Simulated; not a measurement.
# Nb₂N: a line through a two-coordinate scan, part 2 of 2

One line of a two-coordinate grid on Nb₂N (P-3m1, No. 164; 3 atoms in the cell): lattice constant c is varied, at lattice constant a (and b) = 3.053 Å.

DFT PBE, scalar-relativistic, plane waves, PAW. The steps go on from the part before.

## Step 13: The run at (3.053 Å, 5.040 Å)

input.yaml reads:

```yaml
crystal:
  lattice:
    - [3.053, 0.0, 0.0]
    - [-1.5265, 2.6439755578, 0.0]
    - [0.0, 0.0, 5.0398]
  atoms:
    - { symbol: Nb, position: [0.6666666667, 0.3333333333, 0.2533698417] }
    - { symbol: Nb, position: [0.3333333333, 0.6666666667, 0.7466301583] }
    - { symbol: "N", position: [0.0, 0.0, 0.5] }
basis:
  ecutwfc: 520.0
kpoints:
  mp_grid: { grid: [15, 15, 8] }
hamiltonian:
  xc: pbe
scf:
  occupations: { method: gaussian, width: 0.15 }
output:
  forces: true
  stress: true
  eigenvalues: true
  write_density: true
  write_potential: true
  elf: true
  volumetric_format: npy
```

Command:

```sh
dft run input.yaml --threads 2 --pin off --max-ram 4096MiB --backend cpu --events-out ev --progress --plain --runs-dir out
```

The program printed, shortened:

```text
[...]
SCF converged after 6 iterations
Free energy (F): -9490.926481 eV
[...]
E sigma→0 (E₀):  -9490.918353 eV
Entropy (-TS):   -0.016255 eV (-5.418 meV/atom)
Fermi energy:    18.510944 eV
[...]
--- Forces (eV/Å), atoms counted from 1 ---
  atom   1  Nb     0.00000000    -0.00000000    -0.49957361
  atom   2  Nb     0.00000000     0.00000000     0.49957361
  atom   3  N      0.00000000     0.00000000     0.00000000
[...]
--- Stress (GPa, compression-positive) ---
        9.996711       0.000000      -0.000000
        0.000000       9.996711      -0.000000
       -0.000000      -0.000000      -4.386908
  P = ⅓ Tr σ = 5.2022 GPa (52.022 kbar)
--- Band table (eV; the first three rows and the last of 192) ---
  k-point 0: bands = ["-37.0028", "-36.8547", "-13.6450", "-12.6860", "-12.6860", "-12.5824", "-12.5824", "-12.5656", "2.0653", "11.0057", "12.8302", "12.8302", "15.0976", "17.4458", "18.1587", "18.1587", "18.9915", "18.9915", "19.1176", "19.7102"]
[...]
```

It took 6 s on 2 threads of Intel Xeon Platinum 8259CL at 2.50GHz (Skylake/Cascade Lake), shared host; peak memory 0.52 GiB.

Density in a lattice plane of the grid's cell (edges 3.05 and 5.04 Å, at 0.000 of the third edge), which holds N.

Ten even steps from ' ' (0.14 e/Å³) to '@' (3.53 e/Å³):
```
                            
                            
            ......          
          ....::....        
          ..::::::..        
          ....::....        
::::....    ......    ....::
**++--....          ....--++
@@%%**--..          ..--**%%
@@@@##--..          ..--##@@
@@%%**--..          ..--**%%
**++--....          ....--++
::::....    ......    ....::
          ....::....        
          ..::::::..        
          ....::....        
            ......          
                            
                            
                            
```
Columns run along the first of these edges and rows up along the second, over one cell in 14 and 20 even steps from the bottom left corner. Atoms in the plane (fractional): N at (0.00, 0.50).

ELF in the same plane.

Values, 12 rows by 8 columns:
```
0.42 0.38 0.28 0.21 0.19 0.21 0.28 0.38
0.30 0.24 0.16 0.23 0.30 0.23 0.16 0.24
0.34 0.23 0.14 0.34 0.48 0.33 0.15 0.23
0.71 0.59 0.22 0.20 0.30 0.20 0.21 0.59
0.64 0.78 0.61 0.19 0.13 0.18 0.61 0.78
0.01 0.60 0.77 0.33 0.18 0.33 0.77 0.60
0.64 0.78 0.61 0.18 0.13 0.19 0.61 0.78
0.71 0.59 0.21 0.20 0.30 0.20 0.22 0.59
0.34 0.23 0.15 0.33 0.48 0.34 0.14 0.23
0.30 0.24 0.16 0.23 0.30 0.23 0.16 0.24
0.42 0.38 0.28 0.21 0.19 0.21 0.28 0.38
0.48 0.47 0.42 0.36 0.33 0.36 0.42 0.47
```
Columns run along the first of these edges and rows up along the second, over one cell in 8 and 12 even steps from the bottom left corner. Atoms in the plane (fractional): N at (0.00, 0.50).

Both are smooth fields of the valence electrons: close to the nuclei they are not physical.

Maxima of ELF outside the ion cores: 0.80 in the shell around N, 0.6 Å from N; 0.73 between the atoms, 1.8 Å from Nb.

Energy on the map's scale: 33 meV/atom.

## Step 14: The run at (3.053 Å, 5.088 Å)

Changes to input.yaml since step 13:

```diff
@@ -4,3 +4,3 @@
     - [-1.5265, 2.6439755578, 0.0]
-    - [0.0, 0.0, 5.0398]
+    - [0.0, 0.0, 5.0882]
   atoms:
@@ -21,5 +21 @@
   eigenvalues: true
-  write_density: true
-  write_potential: true
-  elf: true
-  volumetric_format: npy
```

Command:

```sh
dft run input.yaml --threads 2 --pin off --max-ram 4096MiB --backend cpu --events-out ev --progress --plain --runs-dir out
```

The program printed, shortened:

```text
Warning: RAYON_NUM_THREADS=2 ignored (pool sized by the plan → 2); use --threads N
[...]
[... 4 set-up lines as earlier in the session ...]
[...]
Crystal: 3 atoms, lattice volume = 41.072 Å³
Basis set: ecut = 520 eV, 1099 PW (Γ), exchange–correlation on 48×48×80 points (8 copies of the dense FFT grid, shifted against one another)
Bands: 20, of which v1, the nominal top of the filled ones, is band 16 counted from 1 (15 counted from 0)
[... 1 set-up line as earlier in the session ...]
Space group: P-3m1 (ITA 164), of the structure as read, at distance tolerance 3.5e-5 Å
k-points: 192 of 1800
[...]
SCF iter   1: F=—  HF=-9490.912762 eV  |F-HF|=—  |Δ(HF+E_count)|=         —  Δρ=5.17e-3  dr2=7.19e-3  ethr=1.77e-3  ⟨swp⟩=5.0  Hψ=16970  notcnv=0
[...]
SCF iter   6: F=-9490.911653 eV  HF=-9490.911653 eV  |F-HF|=2.34e-9  |Δ(HF+E_count)|=   3.94e-9  Δρ=5.15e-6  dr2=9.90e-9  ethr=3.23e-10  ⟨swp⟩=5.0  Hψ=13380  notcnv=0
[...]
SCF converged after 6 iterations
Free energy (F): -9490.911653 eV
[...]
E sigma→0 (E₀):  -9490.903222 eV
Entropy (-TS):   -0.016863 eV (-5.621 meV/atom)
Fermi energy:    18.303441 eV
[...]
--- Forces (eV/Å), atoms counted from 1 ---
  atom   1  Nb     0.00000000    -0.00000000    -0.47147710
  atom   2  Nb     0.00000000     0.00000000     0.47147710
  atom   3  N      0.00000000     0.00000000     0.00000000
[...]
--- Stress (GPa, compression-positive) ---
        8.004569       0.000000      -0.000000
        0.000000       8.004569       0.000000
       -0.000000       0.000000      -7.735310
  P = ⅓ Tr σ = 2.7579 GPa (27.579 kbar)
--- Band table (eV; the first three rows and the last of 192) ---
  k-point 0: bands = ["-37.2195", "-37.0826", "-13.8339", "-12.8978", "-12.8978", "-12.8088", "-12.8025", "-12.8025", "1.8947", "10.8589", "12.7244", "12.7244", "14.8725", "17.1800", "17.9620", "17.9620", "18.8429", "18.8429", "18.8958", "19.4896"]
[...]
```

Wall time 4.1 s (2 threads of Intel Xeon Platinum 8259CL at 2.50GHz (Skylake/Cascade Lake), shared host); peak memory 0.51 GiB.

That is 38 meV/atom from the zero.

## Step 15: What came out

The summary covers parts 1 to 2.

```
lattice constant c (Å)  step  energy (meV/atom)  slope (meV/atom per Å)  pressure (GPa)  largest force on an atom (eV/Å)
                 4.604     3                142                    −642            34.6                             0.88
                 4.652     4                113                    −544            30.6                             0.84
                 4.701     5                 89                    −449            26.7                             0.80
                 4.749     6                 70                    −358            23.1                             0.75
                 4.798     7                 54                    −273            19.7                             0.70
                 4.846     9                 43                    −193            16.5                             0.65
                 4.894    10                 36                    −119            13.4                             0.61
                 4.943    11                 32                     −51            10.5                             0.57
                 4.991    12                 31                      13             7.8                             0.53
                 5.040    13                 33                      74             5.2                             0.50
                 5.088    14                 38                     130             2.8                             0.47
```

Energies count from the relaxed crystal. Slopes come from the forces (and the stress, where the cell changes), not from differences of energies.

```csv
run,outcome
"step 8, run with mixing.algorithm msr1, mixing.beta 0.3, mixing.ndim 8 (against step 7)",0.0 meV/atom
```

In words: The lowest point of the line is at 4.991 Å, 31 meV/atom from the zero. Energies and slopes round the minimum, fitted together, put the minimum at 4.9809 Å, with a curvature of about 1300 meV/atom per Å². The highest point computed, at 4.604 Å, lies 111 meV/atom above the lowest. This is one cut through a surface in two coordinates; the map's lowest point lies off it. The final runs have no spin polarisation, so no magnetic state was tried and one may lie lower.
